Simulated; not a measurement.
What strain does to PbI2 (P-3m1)

A 3-atom cell of PbI2 started from a crystallographic database, relaxed with r2SCAN+rVV10 in a PAW code. It is trigonal, P-3m1 (No. 164); a = 4.566 Å, c = 7.041 Å in the conventional setting, 42.37 Å³ an atom. Pb has 6 I at 3.24 Å; I has 3 Pb at 3.24 Å.

The axes x, y and z are those of this cell:
```
Pb I
1.0
     4.56573    0.00000    0.00000
    -2.28286    3.95403    0.00000
     0.00000    0.00000    7.04108
Pb I
1 2
Direct
  0.00000 0.00000 0.00000
  0.33333 0.66667 0.26678
  0.66667 0.33333 0.73322
```

Unstrained: PBE gives a direct gap of 2.228 eV at A. With r2SCAN the gap is 2.623 eV and direct, at A. With HSE06 the gap is 2.932 eV and direct, at A. Meshes: PBE 6×6×4, r2SCAN 6×6×4, HSE06 6×6×4. Strains are changes of length per length, and xy shears are angles. After each strain the atoms were relaxed again with r2SCAN+rVV10 within the symmetry that the strain leaves, so tilts or polar shifts that break it weren't tested; points keep the names that they have in the unstrained zone. No spin polarisation and no zero-point or thermal motion.

Changes of the least gap in eV (an overlap counts as a negative gap):

| strain | volume change (%) | space group | PBE | r2SCAN | HSE06 |
| --- | --- | --- | --- | --- | --- |
| isotropic -2.18 % on every length | -6.4 | P-3m1 | -0.119 | -0.115 | -0.147 |
| biaxial +3.83 % in x and y, z held | +7.8 | P-3m1 | -0.054 | -0.072 | -0.042 |
| xy shear, engineering strain (angle) -2.69 % | 0.0 | P-1 | -0.012 | -0.014 | -0.014 |
| uniaxial +2.73 % along y | +2.7 | C2/m | +0.014 | +0.006 | +0.025 |

Isotropic -2.18 % on every length. HSE06: the gap goes from 2.932 to 2.785 eV (-0.147 eV). Stress change with PBE, compression positive: xx +1.30, yy +1.30, zz +1.18 GPa. For HSE06, dE_g/d ln V = 2.2 eV over this step.

Biaxial +3.83 % in x and y, z held. HSE06: the gap goes from 2.932 to 2.890 eV (-0.042 eV); it turns from direct (A) to indirect (H → A). Stress change with PBE, compression positive: xx -1.26, yy -1.26, zz -0.62 GPa.

Xy shear, engineering strain (angle) -2.69 %. HSE06: the gap goes from 2.932 to 2.918 eV (-0.014 eV). Stress change with PBE, compression positive: xx -0.01, yy +0.01, zz 0.00, xy +0.25, xz -0.11 GPa.

Uniaxial +2.73 % along y, other directions held. HSE06: the gap goes from 2.932 to 2.957 eV (+0.025 eV). Stress change with PBE, compression positive: xx -0.25, yy -0.72, zz -0.25, yz -0.07 GPa.

Spin-orbit coupling is left out; in compounds of Pb, Bi, Tl or Hg it can lower a gap by up to about 1 eV, split its edges or invert the bands.

The meshes of the hybrids are coarse, so their gaps aren't converged to the digits shown.

Wall times with 3 atoms in the input: PBE single point (5 runs), 1.4 to 4.3 s each; r2SCAN single point (5 runs), 3.1 to 8.7 s each; HSE06 single point (5 runs), 85 s to 3.7 min each. They ran on 4 threads of Arm Neoverse V2. Launch command: `dft run input.yaml --threads 4 --pin off --max-ram 5529MiB --backend cpu --events-out ev --progress --plain --runs-dir out`. The times give a sense of scale, and aren't a controlled comparison. The hosts were shared, so the times are rough. The program was a development build.
